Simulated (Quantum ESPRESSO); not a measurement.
Crystal: ZrPbO3.

```
CELL_PARAMETERS angstrom
4.13400 0.00000 0.00000
0.00000 2.94500 2.94850
0.00000 -2.94500 2.94850
ATOMIC_POSITIONS crystal
Pb 0.00000 0.00000 0.00000
Zr 0.50000 0.53100 0.53100
O 0.00000 0.52000 0.52000
O 0.50000 0.03800 0.51800
O 0.50000 0.51800 0.03800
```

Base run:

| Item | Value |
| --- | --- |
| Program | Quantum ESPRESSO 7.5 |
| Functional | LDA |
| Potentials or basis | GBRV 1.5 LDA |
| Cutoff | 612 eV |
| Density cutoff | 4898 eV |
| k mesh | 7 × 7 × 7 |
| Occupations | fermi-dirac, width 0.05 eV |
| Spin | no spin polarisation |

Its results: band gap on the k mesh 2.56 eV, indirect (least direct gap 2.67 eV); pressure -5.5 GPa; largest force 0.936 eV/Å.

Problem. The run is repeated on the same cell with these changes: functional from LDA to PBEsol; potentials or basis from GBRV 1.5 LDA to GBRV 1.5 PBEsol. What comes out?

Solution. Band gap on the k mesh 2.60 eV, indirect (least direct gap 2.69 eV); pressure -1.6 GPa; largest force 0.938 eV/Å.

Caveats: some levels on the path didn't converge; spin-orbit coupling is left out, which as a rule narrows the gap of such compounds by several tenths of an eV; the mesh misses the band edges, which the band path finds closer together.

Wall-clock times with 5 atoms in the input: LDA band structure, 1.8 min; PBEsol band structure, 1.8 min. They ran on 2 MPI ranks of Intel Xeon Platinum 8488C (Sapphire Rapids). This isn't a like-for-like benchmark. The hosts were shared with other jobs, which can slow a run.
